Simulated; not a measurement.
Single points with r2SCAN, PAW, spin-restricted, at the geometries given.

Question: Which of them gave these results: gap on the mesh 1.14 eV, pressure 0.4 GPa, largest force 0.49 eV/Å, largest positive Bader charge +1.87 e?
A.
NbBr4 (500 eV, 5×5×5 mesh on the cell that ran, as a rule the primitive one, fermi-dirac 0.1 eV)
```
Nb Br
1.0
     0.00000    7.19074    0.00000
     4.13023   -3.59537    4.68344
     4.49203    3.59537   -4.68344
Nb Br
2 8
Direct
  0.21680 0.00000 0.00000
  0.78320 0.00000 0.00000
  0.21750 0.25740 0.82240
  0.78250 0.74260 0.17760
  0.29182 0.74746 0.69362
  0.23798 0.25254 0.30638
  0.70818 0.25254 0.30638
  0.76202 0.74746 0.69362
  0.69510 0.22120 0.83100
  0.30490 0.77880 0.16900
```
B.
ThH2 (500 eV, 9×9×9 mesh on the cell that ran, as a rule the primitive one, cold 0.0187 eV)
```cif
data_structure
_symmetry_space_group_name_H-M 'I4/mmm'
_symmetry_Int_Tables_number 139
_cell_length_a 4.1183
_cell_length_b 4.1183
_cell_length_c 5.0524
_cell_angle_alpha 90.000
_cell_angle_beta 90.000
_cell_angle_gamma 90.000
_cell_volume 85.69
loop_
_atom_site_label
_atom_site_type_symbol
_atom_site_symmetry_multiplicity
_atom_site_Wyckoff_symbol
_atom_site_fract_x
_atom_site_fract_y
_atom_site_fract_z
_atom_site_occupancy
Th1 Th 2 a 0.00000 0.00000 0.00000 1
H1 H 4 d 0.00000 0.50000 0.25000 1
```
C.
CdAs (500 eV, 6×6×6 mesh on the cell that ran, as a rule the primitive one, fermi-dirac 0.1 eV)
```
As Cd
1.0
    -0.05302    2.62061    2.82028
     2.68439   -0.02395    2.79121
     2.70560    2.61275   -0.04516
As Cd
1 1
Direct
  0.56407 0.45748 0.47192
  0.04741 0.97681 0.99281
```

Answer: A. The others gave ThH2: no gap, -4.4 GPa; CdAs: no gap, 8.6 GPa.

Origins: ThH2, a database entry at a rescaled volume; CdAs, a known structure type with other elements, at an estimated volume; NbBr4, a database entry at a rescaled volume. Caveats for one or more cells: the k mesh is coarse if the cell is a metal.

Timing: 3 timed runs behind this (inputs of 2 to 10 atoms) needed 16 s to 2.2 min of wall time each, on one thread (processor not recorded). The program was a development build.
